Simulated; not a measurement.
GdTe (Fm-3m); free moments from the typed start.

```
Gd Te
1.0
     0.00000    3.11293    3.11293
     3.11293    0.00000    3.11293
     3.11293    3.11293    0.00000
Gd Te
1 1
Direct
  0.00000 0.00000 0.00000
  0.50000 0.50000 0.50000
```

Geometry: a structure from the Materials Project; nothing is relaxed.

Functional, mesh and filling: LDA, 12×12×12 k mesh, Fermi–Dirac smearing of 0.03 eV. PAW means the program on its default frozen-core files. Site moments are integrated in spheres about the atoms. Start moments (μB): Gd1 7.

The self-consistent cycle went as follows.

```
iteration  Harris–Foulkes energy less the last (meV)  density residual (eV)  M (μB)  ∫|m| (μB)
        1                                   -890.619                3.1e+00  6.6688     6.7770
        2                                   -345.177                1.2e+00  6.6589     6.7645
        3                                    -37.441                2.2e-01  6.6386     6.7423
        4                                     41.023                8.1e-03  6.6389     6.7445
        5                                     18.615                4.5e-03  6.6776     6.7784
        6                                      0.334                4.9e-04  6.7568     6.8430
        7                                      0.134                1.0e-04  6.7632     6.8483
        8                                      0.000                6.0e-06  6.7720     6.8557
        9                                      0.002                5.2e-07  6.7737     6.8571
       10                                      0.000                1.9e-08  6.7729     6.8564
       11                                      0.000                4.3e-08  6.7726     6.8562
```

Site moments (μB): Gd1 6.75, Te2 -0.03. Cell moment 6.77 μB.

The PAW files were made with PBE; the program remakes their cores once for the run's functional and then keeps them frozen. Without U a semilocal functional puts the f levels too near the Fermi level, which can change moments and the order of magnetic states; site and cell moments are spin moments. Spin–orbit coupling is left out although heavy atoms are present. With open f shells a run can end in a state that isn't the lowest. None of this fixes the real material's magnetic order: only patterns that fit the cell were computed, at zero temperature, with a functional that can overstate moments.

The run behind this (2 atoms in its input) took 12 s on 2 threads of Arm Neoverse V1, with a peak memory of 0.49 GiB. The command was `dft run input.yaml --threads 2 --pin off --max-ram 5120MiB --backend cpu --events-out ev --progress --plain --runs-dir out`. The host was shared, and the program was a development build.
